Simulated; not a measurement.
A relaxation computed with an electronic-structure code, from input to last step.

```yaml
crystal:
  lattice:
    - [3.561, 0.0, 0.0]
    - [-1.7805, 3.0839164629, 0.0]
    - [0.0, 0.0, 5.875]
  atoms:
    - { symbol: Ti, position: [0.0, 0.0, 0.0] }
    - { symbol: Cl, position: [0.3333333333, 0.6666666667, 0.25] }
    - { symbol: Cl, position: [0.6666666667, 0.3333333333, 0.75] }
basis:
  ecutwfc: 420
kpoints:
  mp_grid: { grid: [15, 15, 8] }
hamiltonian:
  xc: pbe
  dispersion: d3bj
scf:
  occupations: { method: gaussian, width: 0.1 }
output:
  forces: true
  stress: true
  eigenvalues: true
relax:
  adjacent_minimum: "off"
  f_tol: 0.01
  max_steps: 40
```

```bash
dft run input.yaml --threads 1 --pin off --max-ram 2560MiB --backend cpu --events-out ev --progress --plain --runs-dir out
```

All numbers below come from DFT PBE+D3(BJ), scalar-relativistic, plane waves, PAW.

Of 4 frames 3 are shown, positions in Å and forces in eV/Å; the SCF threshold varies from step to step.

```xyz
3
Lattice="3.5610 0.0000 0.0000 -1.7805 3.0839 0.0000 0.0000 0.0000 5.8750" Properties=species:S:1:pos:R:3:forces:R:3 pbc="T T T" step=1 free_energy_over_end_meV_per_atom=2.90
Ti    0.0000    0.0000    0.0000    0.0000    0.0000    0.0000
Cl    0.0000    2.0559    1.4688    0.0000    0.0000   -0.2630
Cl    1.7805    1.0280    4.4062    0.0000    0.0000    0.2630
3
Lattice="3.5610 0.0000 0.0000 -1.7805 3.0839 0.0000 0.0000 0.0000 5.8750" Properties=species:S:1:pos:R:3:forces:R:3 pbc="T T T" step=2 free_energy_over_end_meV_per_atom=0.20
Ti    0.0000    0.0000    0.0000    0.0000    0.0000    0.0000
Cl    0.0000    2.0559    1.4276    0.0000    0.0000    0.0713
Cl    1.7805    1.0280    4.4474    0.0000    0.0000   -0.0713
3
Lattice="3.5610 0.0000 0.0000 -1.7805 3.0839 0.0000 0.0000 0.0000 5.8750" Properties=species:S:1:pos:R:3:forces:R:3 pbc="T T T" step=4 free_energy_over_end_meV_per_atom=0.00
Ti    0.0000    0.0000    0.0000    0.0000    0.0000    0.0000
Cl    0.0000    2.0559    1.4360    0.0000    0.0000    0.0002
Cl    1.7805    1.0280    4.4390    0.0000    0.0000   -0.0002
```

It took 18 s on 1 thread of Intel(R) Xeon(R) 6975P-C (Granite Rapids), on a shared host, peak memory 0.61 GiB.